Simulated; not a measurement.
TaB2Mo: what symmetry allows forces and stress to be

```
CELL_PARAMETERS angstrom
3.08692 0.00000 0.00000
0.00000 1.59004 4.17981
0.00000 -1.61609 4.18961
ATOMIC_POSITIONS crystal
Ta 0.00000 0.14127 0.16287
B 0.50000 0.58455 0.53480
B 0.00000 0.43680 0.43787
Mo 0.50000 0.83737 0.86446
```

The calculation used DFT PBE, scalar-relativistic, plane waves, PAW.

Cutoff 420 eV; k points 14×14×14 on the computed 4-atom cell (Γ-centred); Gaussian smearing, width 0.10 eV; no spin polarisation.

This distorted cell has space group Pm, with 2 operations.

**Question.** Without a calculation: in which directions can each atom feel a force?

**Answer.** A force must be left unchanged by every operation that keeps its atom in place, so it lies in the space that those operations leave fixed. Atoms that the group maps onto each other feel forces of one size.
```json
{"atom": "Ta1", "site symmetry": "m", "operations at the site": "2", "equivalent to atom": "1", "allowed force (Cartesian)": "in the plane normal to (1.00, 0.00, 0.00)"}
{"atom": "B2", "site symmetry": "m", "operations at the site": "2", "equivalent to atom": "2", "allowed force (Cartesian)": "in the plane normal to (1.00, 0.00, 0.00)"}
{"atom": "B3", "site symmetry": "m", "operations at the site": "2", "equivalent to atom": "3", "allowed force (Cartesian)": "in the plane normal to (1.00, 0.00, 0.00)"}
{"atom": "Mo4", "site symmetry": "m", "operations at the site": "2", "equivalent to atom": "4", "allowed force (Cartesian)": "in the plane normal to (1.00, 0.00, 0.00)"}
```

That leaves 8 independent force components of 12, tied by 2 conditions that the forces sum to zero, so 6 remain. A relaxation in this cell that keeps the symmetry moves the atoms in these directions alone.

**Question.** And the stress tensor?

**Answer.** It must be invariant under the point group, which leaves 4 independent components: xz, xy vanish.

**Question.** Do the computed values obey this?

**Answer.** Yes. Forces (eV/Å):
```
Ta1  0.000  1.155 -1.592
B2   0.000 -1.537 -0.103
B3   0.000 -0.443  0.529
Mo4  0.000  0.825  1.166
```

Stress (GPa, compression positive, xx yy zz yz xz xy): 15.60 13.13 21.42 1.66 0.00 0.00. The program imposes the same operations on density, forces and stress, so this confirms the analysis and is no independent test of the calculation.

Spin–orbit coupling is left out, which can shift energies with elements as heavy as these.

Timing: the PBE single point behind this (4 atoms in its input) needed 27 s of wall time on one thread (processor not recorded). Launch command: `dft run input.yaml --threads 1 --pin off --max-ram 1331MiB --backend cpu --events-out ev --progress --plain --runs-dir out`. The program was a development build.
